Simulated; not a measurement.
**Compressing ZrSiTe: a fit and a missing row**

ZrSiTe, P4/nmm, a = 3.689 Å, c = 9.142 Å. The structure is a COD entry; whether it is the stable form wasn't checked. The program: PBE+D3(BJ), PAW, 420 eV, Γ-centred 10×10×4 mesh on 6 atoms, Gaussian smearing 0.10 eV; no spin polarisation. Shape and atoms are relaxed at each volume; pressure is positive in compression.

```
V (Å³/atom) P (GPa)
     18.245        ?
     18.867     8.70
     19.489     5.12
     20.111     2.11
     20.733     0.01
     21.355    -1.62
     21.977    -2.47
```

Question: Take V0 = 20.733 Å³/atom, count pressures from its P0 = 0.01 GPa, fit the third-order Birch–Murnaghan form to the other rows, and predict the missing pressure.

Answer: With the Eulerian strain f = ½[(V0/V)^(2/3) − 1] and y = (P − P0)/[3f(1 + 2f)^(5/2)], the form is the line y = B0 + 1.5 B0 (B0′ − 4) f. Rows (f, y): 0.03245, 76.3; 0.02106, 73.0; 0.01026, 64.8; -0.00976, 58.5; -0.01905, 47.8. Means f = 0.006992, y = 64.080; Σ(Δf)² = 0.001816, ΣΔfΔy = 0.9564; the slope is their ratio. y = 60.40 + 526.8 f GPa, so B0 = 60.4 GPa and B0′ = 4 + 2 × (526.8)/(3 × 60.40) = 9.81. At V = 18.245, f = 0.04448, y = 83.83 and P = 13.85 GPa. The run gave 13.63 GPa, so the fit is 0.22 GPa too high, 1.4 % of the span of the series, against an rms of 0.11 GPa on the fitted rows. The row lies outside the fitted range. A fourth-order term fitted to the same rows gives P = 13.14 GPa at this row's volume (the line 13.85, the run 13.63), no gain. With a term in f² added B0′ becomes 10.22, so this figure hangs on the form. A B0′ outside 2 to 8 is unusual except in layered or molecular crystals, and here it hangs on few rows.

Cost: 7 runs of about 14 core-minutes in all, on Intel Xeon Platinum 8259CL (Skylake/Cascade Lake) (shared hosts).